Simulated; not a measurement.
Superlattices of relaxed bulk CdTe (F-43m, 36.22 Å³/atom, gap on the mesh 0.59 eV) and HgTe in the same structure; m/n counts planes of the exchanged element, first for CdTe. Cell and atoms are relaxed, and the formation energy counts from both relaxed end members.

Level of theory: DFT PBE, scalar-relativistic, plane waves, PAW.

Settings: cutoff 420 eV, Γ-centred mesh 8×8×2 on the computed 12-atom cell, Gaussian smearing of 0.10 eV; no spin polarisation.

Start (1/5 along [001]):

```yaml
crystal:
  lattice:
    - [4.69885, 0.00000, 0.00000]
    - [0.00000, 4.69885, 0.00000]
    - [0.00000, 0.00000, 19.93551]
  atoms:
    - { symbol: Cd, position: [0.00000, 0.00000, 0.00000] }
    - { symbol: Hg, position: [0.50000, 0.50000, 0.16667] }
    - { symbol: Te, position: [0.00000, 0.50000, 0.08333] }
    - { symbol: Te, position: [0.50000, 0.00000, 0.25000] }
    - { symbol: Hg, position: [0.00000, 0.00000, 0.33333] }
    - { symbol: Hg, position: [0.50000, 0.50000, 0.50000] }
    - { symbol: Te, position: [0.00000, 0.50000, 0.41667] }
    - { symbol: Te, position: [0.50000, 0.00000, 0.58333] }
    - { symbol: Hg, position: [0.00000, 0.00000, 0.66667] }
    - { symbol: Hg, position: [0.50000, 0.50000, 0.83333] }
    - { symbol: Te, position: [0.00000, 0.50000, 0.75000] }
    - { symbol: Te, position: [0.50000, 0.00000, 0.91667] }
```

Give the relaxed structure and its energy.

The free energy falls by 0 meV/atom.

```
formation energy (meV/atom) : 1.7
volume (Å³/atom)            : 36.69
gap on the mesh (eV)        : 0
```

Relaxed structure:
```xyz
12
Lattice="4.7005 0.0000 0.0000 0.0000 4.7005 0.0000 0.0000 0.0000 19.9276" Properties=species:S:1:pos:R:3 pbc="T T T"
Cd    0.0000    0.0000    0.0000
Hg    2.3503    2.3503    3.3120
Te    4.7005    2.3503    1.6446
Te    2.3503    4.7005    4.9736
Hg    0.0000    0.0000    6.6363
Hg    2.3503    2.3503    9.9638
Te    4.7005    2.3503    8.3001
Te    2.3503    4.7005   11.6274
Hg    0.0000    0.0000   13.2912
Hg    2.3503    2.3503   16.6156
Te    4.7005    2.3503   14.9540
Te    2.3503    4.7005   18.2830
```

Spin-orbit coupling is left out, which matters for the bands of heavy elements.

Small energy differences in metals hang on the k mesh (about 10 mJ/m² or 1 to 2 meV/atom on the mesh of the relaxation).

It took 5.3 min on 2 threads of Intel(R) Xeon(R) Platinum 8488C (Sapphire Rapids) (shared host), peak memory 1.7 GiB.

The bands only touch here, so at this level the crystal is a zero-gap semiconductor or semimetal, not an ordinary metal; spin–orbit coupling, left out, can open or move such a gap.